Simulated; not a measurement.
## NbRu under changes of volume

One of the cells (15.210 Å³/atom); the others are scaled copies at fixed shape and fractional positions:

```xyz
2
Lattice="3.0000 0.0000 0.0000 0.0000 3.0000 0.0000 0.0000 0.0000 3.3800" Properties=species:S:1:pos:R:3 pbc="T T T"
Ru    1.5000    1.5000    1.6900
Nb    0.0000    0.0000    0.0000
```

| Item | Value |
| --- | --- |
| Program | unnamed code |
| Functional | PBEsol |
| Potentials or basis | built-in PAW |
| Cutoff | 420 eV (not typed: the program's choice for these potentials) |
| k mesh | 9 × 9 × 8 |
| Occupations | fermi-dirac, width 0.05 eV |
| Spin | no spin polarisation |

```csv
volume (Å³/atom),energy over the lowest point (meV/atom),pressure (GPa)
14.297,81.09,23.8
14.602,43.03,16.7
14.906,17.64,10.4
15.210,3.66,4.6
15.514,0.00,-0.6
15.818,?,?
16.123,19.75,-9.5
```

What does the run at 15.818 Å³/atom give?

Energy over the lowest point 5.66 meV/atom; pressure -5.2 GPa.

Worked out: A Birch-Murnaghan fit of order 3 (a polynomial in V^(-2/3)) to the other rows has its minimum at 15.48 Å³/atom with B0 = V·E''(V) = 253 GPa and B' = 4.1 at fixed shape and positions, which overstates the stiffness. It gives 5.62 meV/atom at 15.818 Å³/atom, against the run's 5.66, and -dE/dV = -5.3 GPa, against -5.2.

Energies are extrapolated to zero smearing.

Caveats: the PAW data sets come from PBE, with cores solved anew for the run's functional, which leaves a small shift of forces and pressure.

Cost: 7 timed runs behind this (PBEsol single point; inputs of 2 atoms) needed 1.3 to 2.3 s of wall time each (median 1.8 s), on 2 threads of Intel Xeon at 2.7 GHz. Launch command: `dft run input.yaml --threads 2 --pin off --max-ram 5632MiB --backend cpu --events-out ev --progress --plain --runs-dir out`. The hosts were shared, and the program was a development build.
